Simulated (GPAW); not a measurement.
**CuPd (Skaergaardite): relaxation of cell and atoms with PBEsol**

The system is CuPd (Skaergaardite).

```
Pd Cu
1.0
     2.98800    0.00000    0.00000
     0.00000    2.98800    0.00000
     0.00000    0.00000    2.98800
Pd Cu
1 1
Direct
  0.50000 0.50000 0.50000
  0.00000 0.00000 0.00000
```

- Program: GPAW 26.7.0
- Task: relaxation of cell and atoms
- Functional: PBEsol
- Potentials or basis: PAW data sets generated in the run's folder for this functional
- Cutoff: 600 eV
- Basis: pw
- k mesh: 9 × 9 × 9
- Occupations: fermi-dirac, width 0.05 eV
- Spin: no spin polarisation
- Target pressure: 30 GPa
- Maxiter: 150
- Optimizer: BFGS
- Fmax: 0.02 eV/Å
- Max steps: 60
- Target pressure: 30 GPa
- Convergence: density=1e-05 forces=0.0001

| Quantity | Value |
| --- | --- |
| Relaxed volume | 11.59 Å³/atom |
| Relaxed cell | a = 2.852 Å, b = 2.852 Å, c = 2.852 Å, α = 90.00°, β = 90.00°, γ = 90.00° |
| Space group after relaxing (to 0.05 Å) | Pm-3m (No. 221) |
| Energy change on relaxing (the enthalpy is what falls) | +121.2 meV/atom |
| Ionic steps | 5 |
| Pressure after relaxing | 30.0 GPa |
| Band gap on the k mesh | none (metal or under the smearing width) |

The path:
```
step  energy change (eV)  largest force (eV/Å)  pressure (GPa)  volume (Å³)
   1              0.0000                0.0000           -3.43        26.68
   2              0.0196                0.0000            8.06        25.13
   3              0.3180                0.0000           35.40        22.82
   4              0.2354                0.0000           29.47        23.22
   5              0.2424                0.0000           29.99        23.19
```

Final structure:
```xyz
2
Lattice="2.8515 0.0000 0.0000 0.0000 2.8515 0.0000 0.0000 0.0000 2.8515" Properties=species:S:1:pos:R:3 pbc="T T T"
Pd    1.4258    1.4258    1.4258
Cu    0.0000    0.0000    0.0000
```

Levels at points of the mesh, in eV from the Fermi level:
```csv
k point,band 11,band 12,band 13,band 14,band 15,band 16,band 17,band 18
"(0.00, 0.00, 0.00)",-1.34,-0.10,-0.10,-0.10,9.61,9.61,9.61,17.37
```

It took 94 s on 1 thread of Arm Neoverse V1, with other jobs on the host, peak memory 0.23 GiB.

Caveat: with these Cu and Au data sets, volumes or pressures lay over 1.5 % or 2 GPa off other programs in two to four cells of ten; the real-space grid changes only in steps as the cell moves.
